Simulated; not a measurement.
# WO3: relaxation of cell and atoms with PBEsol

WO3:

```
CELL_PARAMETERS angstrom
5.30310 0.00000 0.00000
0.00000 5.30310 0.00000
0.00000 0.00000 3.93480
ATOMIC_POSITIONS crystal
W 0.00000 0.50000 0.06640
W 0.50000 0.00000 0.93360
O 0.00000 0.50000 0.50600
O 0.50000 0.00000 0.49400
O 0.25000 0.25000 0.00000
O 0.75000 0.25000 0.00000
O 0.75000 0.75000 0.00000
O 0.25000 0.75000 0.00000
```

- Program: an electronic-structure code
- Task: relaxation of cell and atoms
- Functional: PBEsol
- Potentials or basis: built-in PAW
- Cutoff: 420 eV (not typed: the program's choice for these potentials)
- k mesh: 5 × 5 × 7
- Occupations: fermi-dirac, width 0.05 eV
- Spin: no spin polarisation

```
Relaxed volume                         : 13.88 Å³/atom
Relaxed cell                           : a = 5.314 Å, b = 5.314 Å, c = 3.932 Å, α = 90.00°, β = 90.00°, γ = 90.00°
Space group after relaxing (to 0.05 Å) : P4/nmm (No. 129)
Energy gained by relaxing              : 2.7 meV/atom
Ionic steps                            : 7
Pressure after relaxing                : 0.0 GPa
Band gap on the k mesh                 : 0.57 eV, indirect (least direct gap 0.57 eV)
```

Step by step:
```tsv
step	energy change (eV)	largest force (eV/Å)	volume (Å³)
1	0.0000	0.8913	110.66
2	-0.0150	0.2327	111.51
3	-0.0172	0.1232	111.35
4	-0.0197	0.0159	111.11
5	-0.0202	0.0168	111.07
6	-0.0203	0.0004	111.07
7	-0.0220	0.0005	111.07
```

Final structure:
```cif
data_structure
_symmetry_space_group_name_H-M 'P 1'
_symmetry_Int_Tables_number 1
_cell_length_a 5.3145
_cell_length_b 5.3145
_cell_length_c 3.9325
_cell_angle_alpha 90.000
_cell_angle_beta 90.000
_cell_angle_gamma 90.000
_cell_volume 111.07
loop_
_atom_site_label
_atom_site_type_symbol
_atom_site_fract_x
_atom_site_fract_y
_atom_site_fract_z
_atom_site_occupancy
W1 W 0.00000 0.50000 0.06440 1
W2 W 0.50000 0.00000 0.93560 1
O1 O 0.00000 0.50000 0.51062 1
O2 O 0.50000 0.00000 0.48938 1
O3 O 0.25000 0.25000 0.00000 1
O4 O 0.75000 0.25000 0.00000 1
O5 O 0.75000 0.75000 0.00000 1
O6 O 0.25000 0.75000 0.00000 1
```

Levels at points of the mesh, in eV from the valence-band top:
| k point | band 29 | band 30 | band 31 | band 32 | band 33 | band 34 | band 35 | band 36 |
| --- | --- | --- | --- | --- | --- | --- | --- | --- |
| (0.00, 0.00, 0.00) | -1.23 | -1.15 | -1.15 | -0.01 | 0.57 | 1.45 | 1.45 | 4.89 |

Run time: 12 s on 4 threads of Arm Neoverse V2, on a shared host, peak memory 0.46 GiB.

Caveat: odd divisions of the mesh miss points on the zone boundary, where band edges often lie, so the gap on the mesh can be too wide; the plane-wave basis is chosen anew once the cell has moved, so the energies of steps on either side of that aren't comparable; the pressure holds a Pulay correction of +0.7 GPa for the finite cutoff; spin-orbit coupling is left out, which moves the levels of the heavy elements; the PAW data sets come from PBE, with cores solved anew for the run's functional, which leaves a small shift of forces and pressure. A k mesh can miss the band edges.
